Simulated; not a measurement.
NbRu:

```
Ru Nb
1.0
     3.00000    0.00000    0.00000
     0.00000    3.00000    0.00000
     0.00000    0.00000    3.38000
Ru Nb
1 1
Cartesian
  1.5000 1.5000 1.6900
  0.0000 0.0000 0.0000
```

- Program: an electronic-structure code
- Task: relaxation of cell and atoms
- Functional: PBE
- Dispersion: D3(BJ)
- Potentials or basis: built-in PAW
- Cutoff: 420 eV (not typed: the program's choice for these potentials)
- k mesh: 9 × 9 × 8
- Occupations: fermi-dirac, width 0.05 eV
- Spin: no spin polarisation

At the start: volume 15.21 Å³/atom.

**Question.** How do energy, volume and symmetry change on relaxing?

**Answer.** It ends after 5 steps and the volume is 15.52 Å³/atom (+2.0 %); space group P4/mmm (No. 123, to 0.05 Å).

The path:
| step | energy change (eV) | largest force (eV/Å) | volume (Å³) |
| --- | --- | --- | --- |
| 1 | 0.0000 | 0.0000 | 30.42 |
| 2 | -0.0124 | 0.0000 | 31.08 |
| 3 | -0.0125 | 0.0000 | 31.05 |
| 4 | -0.0125 | 0.0000 | 31.04 |
| 5 | -0.0127 | 0.0000 | 31.04 |

Final structure:
```
Ru Nb
1.0
     3.03814    0.00000    0.00000
     0.00000    3.03814    0.00000
     0.00000    0.00000    3.36282
Ru Nb
1 1
Direct
  0.50000 0.50000 0.50000
  0.00000 0.00000 0.00000
```

Caveat: the plane-wave basis is chosen anew once the cell has moved, so the energies of steps on either side of that aren't comparable; pairwise dispersion overbinds metals, which lowers pressure and volume.

The PBE+D3(BJ) cell relaxation behind this (2 atoms in its input) took 15 s of wall time on 2 threads of Intel Xeon at 2.5 GHz (Skylake/Cascade Lake), with a peak memory of 0.38 GiB. Command: `dft run input.yaml --threads 2 --pin off --max-ram 5632MiB --backend cpu --events-out ev --progress --plain --runs-dir out`. The host was shared, and the program was a development build.
